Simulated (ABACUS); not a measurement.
# LaAs under changes of volume

One of the cells (29.090 Å³/atom); the others are scaled copies at fixed shape and fractional positions:

```
La As
1.0
     0.00000    3.07550    3.07550
     3.07550    0.00000    3.07550
     3.07550    3.07550    0.00000
La As
1 1
Direct
  0.50000 0.50000 0.50000
  0.00000 0.00000 0.00000
```

| Quantity | Value |
| --- | --- |
| Program | ABACUS 3.10.1 |
| Functional | PBE |
| Potentials or basis | PseudoDojo NC SR 0.4.1 PBE standard |
| Cutoff | 1510 eV |
| Density cutoff | 6041 eV |
| Basis | DZP LCAO (the cutoffs set its grid) |
| k mesh | 8 × 8 × 8 |
| Occupations | fermi-dirac, width 0.05 eV |
| Spin | no spin polarisation |

| volume (Å³/atom) | energy over the lowest point (meV/atom) | pressure (GPa) |
| --- | --- | --- |
| 27.345 | 52.69 | 7.1 |
| 27.927 | 30.31 | 5.2 |
| 28.508 | 14.45 | 3.5 |
| 29.090 | ? | ? |
| 29.672 | 0.00 | 0.5 |
| 30.254 | 0.38 | -0.8 |
| 30.836 | 5.37 | -1.9 |

**Question.** What does the run at 29.090 Å³/atom give?

**Answer.** Energy over the lowest point 4.65 meV/atom; pressure 1.9 GPa.

Worked out: A Birch-Murnaghan fit of order 3 (a polynomial in V^(-2/3)) to the other rows has its minimum at 29.91 Å³/atom with B0 = V·E''(V) = 68 GPa and B' = 3.6. It gives 4.51 meV/atom at 29.090 Å³/atom, against the run's 4.65, and -dE/dV = 2.0 GPa, against 1.9.

Energies are extrapolated to zero smearing.

Caveats: the atomic orbitals were generated for these runs and aren't a published set; the basis of atomic orbitals isn't converged, which shifts pressures, moduli and gaps.

Timing: 6 timed runs behind this (PBE equation of state; inputs of 2 atoms) took 6 to 6.8 s of wall time each (median 6.5 s), on 4 MPI ranks of AMD EPYC 7B13 (Zen 3). Launch command: `OMP_NUM_THREADS=1 mpirun -np 4 abacus > log`. The hosts were shared with other jobs.
